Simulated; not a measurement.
**Na2Se: properties at the relaxed cell**

This session takes Na2Se and sets out to repeat the electronic structure at other levels of theory.

Computed with an electronic-structure code (DFT PBE, scalar-relativistic, plane waves, PAW, unless a step's input says otherwise).

1 further run of the same task is left out (set aside as unsound or not needed).

## 1. The system as given

Symmetry: Fm-3m, No. 225, cubic system. Conventional cell: a = 6.849 Å, b = 6.849 Å, c = 6.849 Å, α = 90.00°, β = 90.00°, γ = 90.00°. Na (site symmetry -43m) is surrounded by 4 Se at 2.97 Å. Around Se (site symmetry m-3m) lie 8 Na at 2.97 Å.

Structure file:

```cif
data_structure
_symmetry_space_group_name_H-M 'Fm-3m'
_symmetry_Int_Tables_number 225
_cell_length_a 6.8486
_cell_length_b 6.8486
_cell_length_c 6.8486
_cell_angle_alpha 90.000
_cell_angle_beta 90.000
_cell_angle_gamma 90.000
_cell_volume 321.22
loop_
_atom_site_label
_atom_site_type_symbol
_atom_site_symmetry_multiplicity
_atom_site_Wyckoff_symbol
_atom_site_fract_x
_atom_site_fract_y
_atom_site_fract_z
_atom_site_occupancy
Na1 Na 8 c 0.25000 0.75000 0.75000 1
Se1 Se 4 a 0.00000 0.00000 0.00000 1
```

This cell was relaxed beforehand with the same method: volume 26.77 Å³/atom, gap on the mesh 2.01 eV.

## 2. Level of theory: r2SCAN

input.yaml

```yaml
crystal:
  lattice:
    - [0.0, 3.4242929081, 3.4242929081]
    - [3.4242929081, 0.0, 3.4242929081]
    - [3.4242929081, 3.4242929081, 0.0]
  atoms:
    - { symbol: Na, position: [0.25, 0.25, 0.25] }
    - { symbol: Na, position: [0.75, 0.75, 0.75] }
    - { symbol: Se, position: [0.0, 0.0, 0.0] }
basis:
  ecutwfc: 500
kpoints:
  mp_grid: { grid: [8, 8, 8] }
  band_path:
    path:
      - [[0.0, 0.0, 0.0], [0.5, 0.0, 0.5], [0.625, 0.25, 0.625]]
      - [[0.375, 0.375, 0.75], [0.0, 0.0, 0.0], [0.5, 0.5, 0.5], [0.5, 0.25, 0.75], [0.5, 0.0, 0.5]]
    npoints: 14
hamiltonian:
  xc: r2scan
scf:
  occupations: { method: gaussian, width: 0.02 }
  n_extra_bands: 7
output:
  forces: true
  stress: true
  eigenvalues: true
  populations: true
  dos: { projected: true, de: 0.02, nscf_kmesh: { grid: [12, 12, 12] } }
  bader: true
```

Started as:

```
$ dft run input.yaml --threads 1 --pin off --max-ram 2560MiB --backend cpu --events-out ev --progress --plain --runs-dir out
```

What it wrote:

```text
Warning: RAYON_NUM_THREADS=1 ignored (pool sized by the plan → 1); use --threads N
scf.n_extra_bands = 7 over 17 filled bands (N_el = 34.0): the run solves 24 bands
Engine: dft, aarch64-unknown-linux-gnu
Pseudopotentials: kind: paw
Pseudopotential: Na, paw, valence charge 9, recommended cutoff 500 eV (meta_gga), Na.paw
Pseudopotential: Se, paw, valence charge 16, recommended cutoff 500 eV (meta_gga), Se.paw
Functional definition: r2SCAN
  parameter k0 = 0.174
  parameter k1 = 0.065
  parameter a1 = 4.9479
  exchange = r2scan_x(k0 = k0, k1 = k1, a1 = a1)
  correlation = r2scan_c
Crystal: 3 atoms, lattice volume = 80.305 Å³
Basis set: ecut = 500 eV, 2085 PW (Γ), exchange–correlation on 144×144×144 points (64 copies of the dense FFT grid, shifted against one another)
Bands: 24, of which v1, the nominal top of the filled ones, is band 17 counted from 1 (16 counted from 0)
Symmetry: 48 space group operations
Space group: Fm-3m (ITA 225), of the structure as read, at distance tolerance 4.3e-5 Å
k-points: 29 of 512
Non-local potential: Na, projectors of the file, l = 0: 3, l = 1: 2, l = 2: 1
Non-local potential: Se, projectors of the file, l = 0: 2, l = 1: 2, l = 2: 3, l = 3: 1
PAW form: soft (Blöchl's): semilocal exchange-correlation on the pseudo side does not see the compensation charge
PAW frozen core: Na, regenerated for the run's functional (the file was generated under x = pbe(κ = 0.804, μ = 0.2195149727645171), c = pbe(β = 0.06672455060314922))
PAW frozen core: Se, regenerated for the run's functional (the file was generated under x = pbe(κ = 0.804, μ = 0.2195149727645171), c = pbe(β = 0.06672455060314922))
PAW one-centre angular grid: Na, 302 points (default); XC on 339 of its mesh's 2595 points in the sphere
PAW one-centre angular grid: Se, 590 points (default); XC on 160 Gauss nodes
Initial density: superposition of atomic densities (neutral atoms: chi_scale 0, normalization atom), corrected by the library's trained network
Initial wavefunctions: pseudopotential atomic-orbital guess
Functional: x = r2scan, c = r2scan; τ floored in thin density (d = 2e-4 eV/Å³)
SCF iter   1: F=—  HF=-8459.139429 eV  |F-HF|=—  |Δ(HF+E_count)|=         —  Δρ=6.60e-3  dr2=1.96e-2  dr2_τ=4.64e-3  ethr=1.77e-3  ⟨swp⟩=5.8  Hψ=3172  notcnv=0
preconditioner: auto → none  [insulator: Δε(μ)=2.628 eV  Ē_g=11.612 eV  σ=0.020 eV  W_gap=1.00  n_scr=14 (ndim 8)  ℏωp=11.7 eV  f_vac=0.186  D(μ)=0.00/eV (n_scr^D=0)  ε∞_Penn≈2.0]
SCF iter   2: F=—  HF=-8459.147171 eV  |F-HF|=—  |Δ(HF+E_count)|=   7.74e-3  Δρ=1.55e-3  dr2=1.03e-3  dr2_τ=4.45e-4  ethr=5.75e-5  ⟨swp⟩=3.0  Hψ=1661  notcnv=0  defer=62
SCF iter   3: F=—  HF=-8459.147630 eV  |F-HF|=—  |Δ(HF+E_count)|=   4.59e-4  Δρ=4.78e-4  dr2=1.31e-4  dr2_τ=2.23e-5  ethr=3.02e-6  ⟨swp⟩=2.0  Hψ=1268  notcnv=0  defer=62
SCF iter   4: F=—  HF=-8459.147691 eV  |F-HF|=—  |Δ(HF+E_count)|=   6.04e-5  Δρ=1.96e-4  dr2=1.65e-5  dr2_τ=2.22e-6  ethr=3.85e-7  ⟨swp⟩=3.0  Hψ=953  notcnv=0  defer=62
SCF iter   5: F=—  HF=-8459.147705 eV  |F-HF|=—  |Δ(HF+E_count)|=   1.45e-5  Δρ=1.54e-5  dr2=6.60e-8  dr2_τ=2.25e-8  ethr=4.85e-8  ⟨swp⟩=2.0  Hψ=1127  notcnv=0  defer=62
SCF iter   6: F=-8459.147705 eV  HF=-8459.147705 eV  |F-HF|=1.27e-8  |Δ(HF+E_count)|=   1.24e-7  Δρ=4.38e-6  dr2=5.41e-9  dr2_τ=2.39e-9  ethr=1.94e-10  ⟨swp⟩=6.2  Hψ=3027  notcnv=0
SCF 1 converged in 6 iterations: F = -8459.147705 eV  dr2 = 5.41e-9
NSCF: frozen V_eff on 86 k-points
NSCF: frozen V_eff on 72 k-points
SCF converged after 6 iterations
Free energy (F): -8459.147705 eV
Harris-Foulkes:  -8459.147705 eV  (|F-HF|=1.27e-8)
Internal energy: -8459.147705 eV  (E = F + TS)
E sigma→0 (E₀):  -8459.147705 eV
Fermi energy:    3.557685 eV
--- Per-component energies (eV) ---
  E_band       = -897.877871
  E_kinetic    = 361.676977
  E_local      = -5477.296712  (includes V_loc(G=0)·N_el)
  E_nonlocal   = -363.881970
  E_hartree    = 2341.312531
  E_xc         = -172.834440
  E_vxc        = -217.562488  (∫ρ·V_xc dr)
  E_paw        = -2460.350409  (= ΣΔE_a)
  E_vpaw       = 101.442443  (= ΣTr[D̂ρ^β])
  E_aug_tail   = -0.000211  (compensation charges beyond the density's cutoff)
  E_vtau       = 15.120917  (kinetic-family band-sum trace: ∫τ·v_τ [+ j·A + Jᵃ·Aᵃ] dr)
  E_ewald      = -2685.956166
  E_core_change = -1.817305  (= ΣΔE_core)
  E_smearing   = -0.000000  (= −TS)
  E_closure    = 0.000000  (closes the sum)
  Σ components = -8459.147705   (vs F -8459.147705, Δ=0.00e0)
--- Forces (eV/Å), atoms counted from 1 ---
  atom   1  Na     0.00000000    -0.00000000    -0.00000000
  atom   2  Na     0.00000000     0.00000000     0.00000000
  atom   3  Se    -0.00000000     0.00000000     0.00000000
  max |Σ_I F_I| component: 3.47e-18 eV/Å
--- Stress (GPa, compression-positive) ---
       -0.714076       0.000000      -0.000000
        0.000000      -0.714076       0.000000
        0.000000      -0.000000      -0.714076
  P = ⅓ Tr σ = -0.7141 GPa (-7.141 kbar)
--- Band table (eV; the first three rows and the last of 29) ---
  k-point 0: bands = ["-50.6264", "-50.6207", "-43.5459", "-43.5459", "-43.5459", "-43.5431", "-43.5431", "-21.0557", "-21.0557", "-21.0557", "-21.0232", "-21.0232", "-21.0232", "-8.6333", "2.2678", "2.2678", "2.2678", "4.8474", "9.9134", "9.9134", "9.9134", "11.6163", "11.6163", "13.1843"]
  k-point 1: bands = ["-50.6261", "-50.6209", "-43.5459", "-43.5459", "-43.5458", "-43.5431", "-43.5431", "-21.0549", "-21.0545", "-21.0545", "-21.0250", "-21.0245", "-21.0245", "-8.6059", "1.8903", "2.2442", "2.2442", "5.3294", "9.7212", "10.0149", "10.0149", "11.1815", "11.1815", "12.7315"]
  k-point 2: bands = ["-50.6255", "-50.6215", "-43.5458", "-43.5458", "-43.5458", "-43.5431", "-43.5431", "-21.0526", "-21.0512", "-21.0512", "-21.0300", "-21.0282", "-21.0282", "-8.5386", "1.2500", "2.1892", "2.1892", "6.1986", "9.3589", "9.8432", "9.8432", "11.3380", "11.3380", "12.2818"]
  k-point 28: bands = ["-50.6235", "-50.6235", "-43.5458", "-43.5458", "-43.5458", "-43.5431", "-43.5431", "-21.0691", "-21.0653", "-21.0406", "-21.0406", "-21.0169", "-21.0164", "-8.3776", "1.2136", "1.2136", "1.6415", "7.1673", "9.3809", "9.6519", "9.6519", "12.8539", "12.8539", "14.1154"]
--- Löwdin populations: 3 sites ---
  site symbol       q [e]
     0     Na      8.3565
     1     Na      8.3565
     2     Se     17.2071
  spilling = 0.002353 (of n_electrons = 34.000000)
--- Bader charges: 3 sites ---
  site symbol  charge [e]  shift [e]
     0     Na      0.8304     0.0002
     1     Na      0.8304     0.0002
     2     Se     -1.6608     0.0003
  estimated error of the sums over rays = 1.9e-4 e
```

Wall time 36 s (1 thread of Arm Neoverse V1, shared host); peak memory 0.56 GiB.

By site:

```
atom  Löwdin electrons  Bader charge (e)  Bader volume (Å³)
 Na1              8.36             +0.83               10.9
 Na2              8.36             +0.83               10.9
 Se3             17.21             -1.66               57.8
```

From bands.tsv, the levels nearest the gap at the path's corners, in eV from the valence-band top:

| point | band 15 | band 16 | band 17 | band 18 | band 19 | band 20 | band 21 |
| --- | --- | --- | --- | --- | --- | --- | --- |
| Γ | 0.00 | 0.00 | 0.00 | 2.58 | 7.65 | 7.65 | 7.65 |
| X | -1.49 | -0.51 | -0.51 | 3.86 | 5.99 | 8.91 | 9.85 |
| U | -1.26 | -0.97 | -0.39 | 4.57 | 6.52 | 8.18 | 8.61 |
| K | -1.26 | -0.97 | -0.39 | 4.57 | 6.52 | 8.18 | 8.61 |
| Γ | 0.00 | 0.00 | 0.00 | 2.58 | 7.65 | 7.65 | 7.65 |
| L | -1.67 | -0.15 | -0.15 | 4.77 | 6.70 | 7.06 | 7.06 |
| W | -1.05 | -1.05 | -0.63 | 4.90 | 7.11 | 7.38 | 7.38 |
| X | -1.49 | -0.51 | -0.51 | 3.86 | 5.99 | 8.91 | 9.85 |

Highest filled and lowest empty level along the path:

```
distance (1/Å)  highest filled (eV)  lowest empty (eV)
          0.00                 0.00               2.58
          0.26                -0.11               3.37
          0.52                -0.32               4.26
          0.79                -0.48               3.94
          0.96                -0.50               3.88
          1.06                -0.48               4.02
          1.15                -0.45               4.26
          1.24                -0.39               4.57
          1.45                -0.24               5.39
          1.73                -0.07               4.50
          2.01                -0.01               3.11
          2.27                 0.00               2.63
          2.50                -0.04               3.43
          2.73                -0.11               4.34
          2.95                -0.15               4.75
          3.15                -0.18               4.98
          3.33                -0.30               5.45
          3.52                -0.52               5.00
          3.69                -0.62               4.88
          3.82                -0.59               4.51
          3.95                -0.54               4.08
          4.08                -0.51               3.87
```

States per cell in windows of 1 eV, from dos.tsv and pdos.tsv (zero at the valence-band top):

```csv
from,to,total,Na 3s,Se 4p
-8,-7,0.00,0.00,0.00
-7,-6,0.00,0.00,0.00
-6,-5,0.00,0.00,0.00
-5,-4,0.00,0.00,0.00
-4,-3,0.00,0.00,0.00
-3,-2,0.00,0.00,0.00
-2,-1,1.82,0.38,1.40
-1,0,4.13,0.14,3.91
0,1,0.05,0.00,0.05
1,2,0.00,0.00,0.00
2,3,0.01,0.01,0.00
3,4,0.17,0.10,0.02
4,5,1.24,0.48,0.12
5,6,0.80,0.32,0.06
6,7,1.71,0.93,0.09
7,8,3.01,0.87,0.16
```

Below -8 eV lie 28 or so more states.

## 3. A further run, with the input changed

input.yaml

```yaml
crystal:
  lattice:
    - [0.0, 3.4242929081, 3.4242929081]
    - [3.4242929081, 0.0, 3.4242929081]
    - [3.4242929081, 3.4242929081, 0.0]
  atoms:
    - { symbol: Na, position: [0.25, 0.25, 0.25] }
    - { symbol: Na, position: [0.75, 0.75, 0.75] }
    - { symbol: Se, position: [0.0, 0.0, 0.0] }
basis:
  ecutwfc: "50 eV"
kpoints:
  mp_grid: { grid: [8, 8, 8] }
hamiltonian:
  xc: r2scan
scf:
  occupations: { method: gaussian, width: 0.02 }
  max_iter: 60
output:
  forces: true
  eigenvalues: true
  stress: true
```

Started as:

```
$ dft run input.yaml --threads 1 --pin off --max-ram 2560MiB --backend cpu --events-out ev --progress --plain --runs-dir out
```

What it wrote:

```text
Warning: basis.ecutwfc = 50 eV is below the records' recommended 500 eV, and the density's cutoff is lower with it unless basis.ecutrho_ratio is high enough to keep the records' density cutoff: compare with a run at a higher cutoff
Warning: RAYON_NUM_THREADS=1 ignored (pool sized by the plan → 1); use --threads N
Engine: dft, aarch64-unknown-linux-gnu
Pseudopotentials: kind: paw
Pseudopotential: Na, paw, valence charge 9, recommended cutoff 500 eV (meta_gga), Na.paw
Pseudopotential: Se, paw, valence charge 16, recommended cutoff 500 eV (meta_gga), Se.paw
Functional definition: r2SCAN
  parameter k0 = 0.174
  parameter k1 = 0.065
  parameter a1 = 4.9479
  exchange = r2scan_x(k0 = k0, k1 = k1, a1 = a1)
  correlation = r2scan_c
Crystal: 3 atoms, lattice volume = 80.305 Å³
Basis set: ecut = 50 eV, 59 PW (Γ), exchange–correlation on 48×48×48 points (64 copies of the dense FFT grid, shifted against one another)
Bands: 21, of which v1, the nominal top of the filled ones, is band 17 counted from 1 (16 counted from 0)
Symmetry: 48 space group operations
Space group: Fm-3m (ITA 225), of the structure as read, at distance tolerance 4.3e-5 Å
k-points: 29 of 512
Non-local potential: Na, projectors of the file, l = 0: 3, l = 1: 2, l = 2: 1
Non-local potential: Se, projectors of the file, l = 0: 2, l = 1: 2, l = 2: 3, l = 3: 1
PAW form: soft (Blöchl's): semilocal exchange-correlation on the pseudo side does not see the compensation charge
PAW frozen core: Na, regenerated for the run's functional (the file was generated under x = pbe(κ = 0.804, μ = 0.2195149727645171), c = pbe(β = 0.06672455060314922))
PAW frozen core: Se, regenerated for the run's functional (the file was generated under x = pbe(κ = 0.804, μ = 0.2195149727645171), c = pbe(β = 0.06672455060314922))
PAW one-centre angular grid: Na, 302 points (default); XC on 339 of its mesh's 2595 points in the sphere
PAW one-centre angular grid: Se, 590 points (default); XC on 160 Gauss nodes
Initial density: superposition of atomic densities (neutral atoms: chi_scale 0, normalization atom), corrected by the library's trained network
Initial wavefunctions: pseudopotential atomic-orbital guess
Functional: x = r2scan, c = r2scan; τ floored in thin density (d = 2e-4 eV/Å³)
SCF iter   1: F=—  HF=-7494.926256 eV  |F-HF|=—  |Δ(HF+E_count)|=         —  Δρ=1.56e0  dr2=1.40e3  dr2_τ=5.36e0  ethr=1.77e-3  ⟨swp⟩=1.0  Hψ=1868  notcnv=0
preconditioner: auto → LDOS  [insulator: Δε(μ)=0.139 eV  Ē_g=8.221 eV  σ=0.020 eV  W_gap=0.51  n_scr=14 (ndim 8)  ℏωp=22.7 eV  f_vac=0.394  D(μ)=3.27/eV (n_scr^D=26)  ε∞_Penn≈8.6  β→1.0]
SCF iter   2: F=—  HF=-6162.096291 eV  |F-HF|=—  |Δ(HF+E_count)|=    1.33e3  Δρ=1.04e-1  dr2=1.00e1  dr2_τ=9.19e-1  ethr=1.77e-3  ⟨swp⟩=4.8  Hψ=3011  notcnv=0  defer=13
SCF iter   3: F=—  HF=-6158.886610 eV  |F-HF|=—  |Δ(HF+E_count)|=    3.21e0  Δρ=2.86e-2  dr2=1.52e0  dr2_τ=1.70e-2  ethr=1.77e-3  ⟨swp⟩=3.0  Hψ=1484  notcnv=0
SCF iter   4: F=—  HF=-6158.683169 eV  |F-HF|=—  |Δ(HF+E_count)|=   2.03e-1  Δρ=9.29e-3  dr2=2.05e-1  dr2_τ=5.58e-4  ethr=1.77e-3  ⟨swp⟩=2.3  Hψ=1002  notcnv=0
SCF iter   5: F=—  HF=-6158.567208 eV  |F-HF|=—  |Δ(HF+E_count)|=   1.16e-1  Δρ=3.60e-3  dr2=3.05e-2  dr2_τ=2.16e-5  ethr=6.03e-4  ⟨swp⟩=2.0  Hψ=934  notcnv=0
SCF iter   6: F=—  HF=-6158.544960 eV  |F-HF|=—  |Δ(HF+E_count)|=   2.22e-2  Δρ=5.15e-4  dr2=2.74e-4  dr2_τ=4.70e-6  ethr=8.96e-5  ⟨swp⟩=2.6  Hψ=910  notcnv=0
SCF iter   7: F=—  HF=-6158.544781 eV  |F-HF|=—  |Δ(HF+E_count)|=   1.78e-4  Δρ=4.63e-5  dr2=1.72e-6  dr2_τ=4.01e-8  ethr=8.06e-7  ⟨swp⟩=1.7  Hψ=801  notcnv=0
SCF iter   8: F=—  HF=-6158.544784 eV  |F-HF|=—  |Δ(HF+E_count)|=   2.27e-6  Δρ=2.09e-6  dr2=3.34e-9  dr2_τ=3.43e-11  ethr=2.94e-10  ⟨swp⟩=5.8  Hψ=2622  notcnv=0
SCF iter   9: F=-6158.544784 eV  HF=-6158.544784 eV  |F-HF|=1.18e-11  |Δ(HF+E_count)|=   1.45e-9  Δρ=1.66e-7  dr2=2.14e-11  dr2_τ=4.99e-13  ethr=9.83e-12  ⟨swp⟩=1.1  Hψ=1337  notcnv=0
Error: refused after 9 iterations: one_centre_occupation = 3.70e0 (threshold 2.00e0); read on the Na atom at site 1 (counted from 0), in its partial waves of l = 1. The loop had accepted its state. The figure is how many electrons the atom's PAW partial-wave expansion lays in one spin orbital inside its sphere. Of a state that the partial waves describe, at an atom whose sphere does not reach far into another's, it is at most what a level can hold: about one, and more with the corrected tetrahedra; the threshold leaves room over one. Most likely the run has filled a ghost state, a level that the dataset's projectors bind and the atom lacks (a dataset that is sound under one functional can have one under another), or spheres, of atoms or of an atom and its images, overlap so deeply that the expansion counts electrons twice. The SCF's residuals do not see that, and the energy, the forces and the levels can be wrong by many eV: no result is given. To try: another dataset for the element (`hamiltonian.pseudopotentials`: `source: dft` if the run read another table, another `kind`, or another file under `paw`); where atoms stand so close that spheres overlap deeply, one of a smaller sphere or a norm-conserving one, and a check of the cell and the positions; where they do not, in a run that starts from atoms and not from what this one saved, a damped mixing, which may end on a state that leaves the ghost empty: `scf.mixing.preconditioner: none` with `scf.mixing.beta` at its default or smaller; at another step of the mixing, smaller or larger, or under a restart policy an SCF can converge to a state of higher free energy: the input reference at `scf.mixing.restart` says how to compare two converged runs, both of this deck on this dataset (the refused run is not one); this check reads filled levels alone, so hold a damped run's empty levels and gap against another dataset's. If no spheres overlap deeply and the dataset is of this program's library, report it, with the deck
```

Wall time 1 s (1 thread of Arm Neoverse V1, shared host); peak memory 0.23 GiB.

## 4. What went wrong

The SCF settled after 9 cycles, but the program rejected the state: the PAW expansion on Na puts 3.7 electrons into one spin orbital, where Pauli's rule allows one and the program refuses over 2. Such a state lies outside what the potentials can describe, so there is no result.

The suspect setting: basis.ecutwfc is 50 eV. With so few plane waves the basis is incomplete by a wide margin. The potentials' recommended cutoff is 500 eV.

The cure: set basis.ecutwfc to 500.

## 5. Seeking the band edges over the whole zone (r2SCAN)

input.yaml

```yaml
crystal:
  lattice:
    - [0.0, 3.4242929081, 3.4242929081]
    - [3.4242929081, 0.0, 3.4242929081]
    - [3.4242929081, 3.4242929081, 0.0]
  atoms:
    - { symbol: Na, position: [0.25, 0.25, 0.25] }
    - { symbol: Na, position: [0.75, 0.75, 0.75] }
    - { symbol: Se, position: [0.0, 0.0, 0.0] }
basis:
  ecutwfc: 500
kpoints:
  mp_grid: { grid: [8, 8, 8] }
  band_path: { path: [VBM, CBM], npoints: 2 }
hamiltonian:
  xc: r2scan
scf:
  occupations: { method: gaussian, width: 0.02 }
output:
  forces: false
  stress: false
  eigenvalues: true
checkpoint:
  read: start.run
  write: ck
  compress: false
  write_wavefunctions: false
  write_every: 100000
```

Started as:

```
$ dft run input.yaml --threads 1 --pin off --max-ram 2560MiB --backend cpu --events-out ev --progress --plain --runs-dir out
```

What it wrote (excerpt; [...] marks lines left out):

```text
[...]
SCF converged after 2 iterations
Free energy (F): -8459.147705 eV
[...]
E sigma→0 (E₀):  -8459.147705 eV
Fermi energy:    3.557685 eV
[...]
--- Band table (eV; the first three rows and the last of 29) ---
  k-point 0: bands = ["-50.6264", "-50.6207", "-43.5459", "-43.5459", "-43.5459", "-43.5431", "-43.5431", "-21.0557", "-21.0557", "-21.0557", "-21.0232", "-21.0232", "-21.0232", "-8.6333", "2.2678", "2.2678", "2.2678", "4.8474", "9.9134", "9.9134", "9.9134"]
[...]
```

Wall time 10 s (1 thread of Arm Neoverse V1, shared host); peak memory 0.47 GiB.

start.run is the saved state of the run that this one goes on from.

[end of part 1 of 4]
